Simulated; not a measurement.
Levels of theory for CdCl2 (R-3m)

All numbers come from an electronic-structure code. (Simulation; no magnetic order is allowed.)

Structure: CdCl2 (started from an entry of an open crystallographic database), at its r2SCAN+rVV10 minimum. It is trigonal, R-3m (No. 166); conventional cell a = 3.833 Å, c = 17.462 Å, 24.68 Å³ an atom. Around Cd lie 6 Cl at 2.64 Å; around Cl lie 3 Cd at 2.64 Å.

```
CELL_PARAMETERS angstrom
1.91643 1.10645 5.82054
-1.91643 1.10645 5.82054
0.00000 -2.21291 5.82054
ATOMIC_POSITIONS crystal
Cd 0.00000 0.00000 0.00000
Cl 0.25113 0.25113 0.25113
Cl 0.74887 0.74887 0.74887
```

Band edges at fixed r2SCAN+rVV10 geometry:
```json
{"level": "LDA", "k mesh": "8×8×8", "gap (eV)": "3.18", "kind": "indirect", "edges": "F → Γ", "least direct gap (eV)": "3.39", "rough cost": "7 core-seconds"}
{"level": "PBE", "k mesh": "8×8×8", "gap (eV)": "3.52", "kind": "indirect", "edges": "F → Γ", "least direct gap (eV)": "3.73", "rough cost": "7 core-seconds"}
{"level": "PBE+SOC", "k mesh": "8×8×8", "gap (eV)": "3.51", "kind": "indirect", "edges": "F → Γ", "least direct gap (eV)": "3.70", "rough cost": "40 core-seconds"}
{"level": "r2SCAN", "k mesh": "8×8×8", "gap (eV)": "4.16", "kind": "indirect", "edges": "F → Γ", "least direct gap (eV)": "4.38", "rough cost": "14 core-seconds"}
{"level": "HSE06", "k mesh": "6×6×6", "gap (eV)": "4.92", "kind": "indirect", "edges": "F → Γ", "least direct gap (eV)": "5.13", "rough cost": "7 core-minutes"}
{"level": "HSE06+SOC", "k mesh": "4×4×4", "gap (eV)": "4.91", "kind": "indirect", "edges": "F → Γ", "least direct gap (eV)": "5.10", "rough cost": "9 core-minutes"}
{"level": "DDH-PBE0", "k mesh": "6×6×6", "gap (eV)": "5.97", "kind": "indirect", "edges": "F → Γ", "least direct gap (eV)": "6.18", "rough cost": "9 core-minutes"}
{"level": "PBE0", "k mesh": "6×6×6", "gap (eV)": "5.64", "kind": "indirect", "edges": "F → Γ", "least direct gap (eV)": "5.85", "rough cost": "7 core-minutes"}
{"level": "Hartree-Fock", "k mesh": "6×6×6", "gap (eV)": "12.48", "kind": "indirect", "edges": "Γ–S₀ (0.48) → Γ", "least direct gap (eV)": "12.67", "rough cost": "9 core-minutes"}
```
PBE: smearing of 0.02 eV; the others have fixed occupations.
Wave cutoffs: 420 eV, 500 eV (r2SCAN).
Costs come from shared machines and give only the order; PBE's includes the band path. The runs had 2 threads of Intel(R) Xeon(R) Platinum 8488C (Sapphire Rapids), on a shared host.

HSE06 gives an indirect gap of 4.92 eV, from F to Γ; the least direct gap is 5.13 eV at Γ. Spin-orbit coupling changes the PBE gap by -0.01 eV, to 3.51 eV.

r2SCAN covers 46 % of the step from PBE to HSE06, while HSE06 needs about 30 times r2SCAN's cost (on a coarser mesh). Among these functionals the gap stays indirect.

r2SCAN (ground state on 6×6×6): The electronic dielectric tensor ε∞ is 3.45 along x and y, 2.93 along z. Born charges, averaged over directions: Cd +2.28, Cl -1.14 e. PBE (ground state on 6×6×6): ε∞: 3.69 along x and y, 3.06 along z. Born charges, averaged over directions: Cd +2.29, Cl -1.14 e.

Only the levels marked +SOC include spin-orbit coupling.

The meshes of the hybrids are coarse, so their gaps aren't converged to the digits shown.
